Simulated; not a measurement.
# ZnO: the effect of functional

ZnO:

```xyz
4
Lattice="3.2659 0.0000 0.0000 -1.6329 2.8284 0.0000 0.0000 0.0000 7.0826" Properties=species:S:1:pos:R:3 pbc="T T T"
Zn    0.0000    0.0000    1.7706
Zn    0.0000    0.0000    5.3119
O     1.6329    0.9428    5.3119
O     0.0000    1.8856    1.7706
```

Measurements of this composition are mostly on another form, of space group No. 186.

The cell isn't the ideal one: volume scaled by 0.98.

Alike in all runs:

```yaml
Program: an electronic-structure code
Task: single point
Potentials_or_basis: all-electron LAPW, scalar-relativistic
Cutoff: 438 eV (chosen from the basis error)
Basis_error_allowed: 0.002 eV/atom
k_mesh: 9 × 9 × 4
Occupations: fermi-dirac, width 0.05 eV
Spin: no spin polarisation
```

One run gave: gap on the mesh 1.14 eV; pressure -2.6 GPa. Which functional did it use?
A. r2SCAN
B. LDA
C. PBEsol

A.

```tsv
functional	gap on the mesh (eV)	pressure (GPa)
LDA	0.76	-6.5
PBEsol	0.77	-2.8
r2SCAN	1.14	-2.6
```

Caveats: an odd mesh through Γ misses points on the zone boundary, where band edges often lie.

Wall times with 4 atoms in the input: LDA single point, 19 s; PBEsol single point, 20 s; r2SCAN single point, 21 s. They ran on 2 threads of Arm Neoverse V2. This isn't a like-for-like benchmark. The hosts were shared, and the program was a development build.
